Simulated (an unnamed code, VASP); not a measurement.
**One calculation of TlCl, two programs**

```
Tl Cl
1.0
     0.00000    3.21955    3.21955
     3.21955    0.00000    3.21955
     3.21955    3.21955    0.00000
Tl Cl
1 1
Direct
  0.00000 0.00000 0.00000
  0.50000 0.50000 0.50000
```

The cell comes from a database or a generator and needn't be the stable form of this composition.

Alike in both runs: task band structure; functional BLYP; k mesh 7 × 7 × 7; occupations fermi-dirac, width 0.05 eV; no spin polarisation.

|  | VASP | unnamed code |
| --- | --- | --- |
| version | VASP 6.6.1 | unnamed code |
| potentials or method | VASP PAW PBE potentials, release 64 (Tl_d, Cl) | unnamed-code PAW |
| plane-wave cutoff (eV) | 520 | 420 |
| valence electrons in the cell | 20 | 20 |

VASP gave:

* gap on the k mesh at the Fermi level (eV): 2.76
* least direct gap on the mesh (eV): 2.76
* gap along the band path (eV): 2.47
* pressure (GPa): 2.3

Q: Which values does the unnamed code return?

A: gap on the k mesh at the Fermi level (eV): 2.77; least direct gap on the mesh (eV): 2.77; gap along the band path (eV): 2.48; pressure (GPa): 2.3.

Caveats: spin-orbit coupling is left out, which as a rule narrows the gap of such compounds by several tenths of an eV; the PAW data sets were made with another functional, which shifts forces and pressure a little (VASP); the mesh misses the band edges, which the band path finds closer together (VASP); the k mesh misses the band edges, so the gap on the mesh is wider than the one along the path (unnamed code); the PAW data sets come from PBE, with cores solved anew for the run's functional, which leaves a small shift of forces and pressure (unnamed code). As with any semilocal functional, this BLYP gap is likely too small.

Run times:

- unnamed code: 3.2 s of wall time on 2 threads of an Arm Neoverse V1, started by `dft run input.yaml --threads 2 --pin off --max-ram 5632MiB --backend cpu --events-out ev --progress --plain --runs-dir out`.

Each run was timed once on a shared host, so it is rough. A run may also have computed things that aren't shown. The unnamed code was a development build.
